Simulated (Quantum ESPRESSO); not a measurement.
## SnS2 (Berndtite-2T): zone-centre phonons under several settings

```
Sn S
1.0
     3.63900    0.00000    0.00000
    -1.81950    3.15147    0.00000
     0.00000    0.00000    5.86800
Sn S
1 2
Direct
  0.00000 0.00000 0.00000
  0.66667 0.33333 0.75000
  0.33333 0.66667 0.25000
```

All runs used Quantum ESPRESSO 7.5; potentials GBRV 1.5 PBE; k mesh 4 × 4 × 2, shifted; relaxed cell; no spin polarisation; cutoff 925 eV; occupations smeared at first, fixed for the response.

```tsv
level	volume (Å³/atom)	pressure (GPa)	lowest optical mode without the field (cm⁻¹)	highest optical mode without the field (cm⁻¹)
PBE	26.19	0.0	186	330
PBE+D2	?	0.0	?	?
PBE+D3(BJ)	22.65	0.0	200	330
rPW86PBE+rVV10	23.67	-0.1	182	311
```

Question: What stands in the row left open?

Answer: Volume 23.25 Å³/atom; lowest optical mode without the field 194 cm⁻¹; highest optical mode without the field 327 cm⁻¹.

Caveats: all runs use coarse meshes; the volume moved by over 15 % at a fixed basis, so the end points are rough (some runs); the layers were relaxed without a dispersion term, so their spacing and the soft interlayer modes are unreliable (some runs); this functional lacks dispersion, which binds the layers, so the pressure and a relaxed spacing across them are unreliable, and here the layers came unbound (some runs); the potentials were made for another functional, which shifts forces and pressure (some runs).

For the row left open. Caveat: the k mesh is coarse (spacing up to 0.54 Å⁻¹), so the values aren't converged.

Run times: 3 of the runs behind this (Quantum ESPRESSO) took 17 to 25 min of wall time each, on one thread of Arm Neoverse V2 or Intel Xeon Platinum 8259CL (Skylake/Cascade Lake). Of these: PBE+D2 phonon run, 17 min; PBE phonon run, 25 min. This isn't a like-for-like benchmark. The hosts were shared with other jobs.
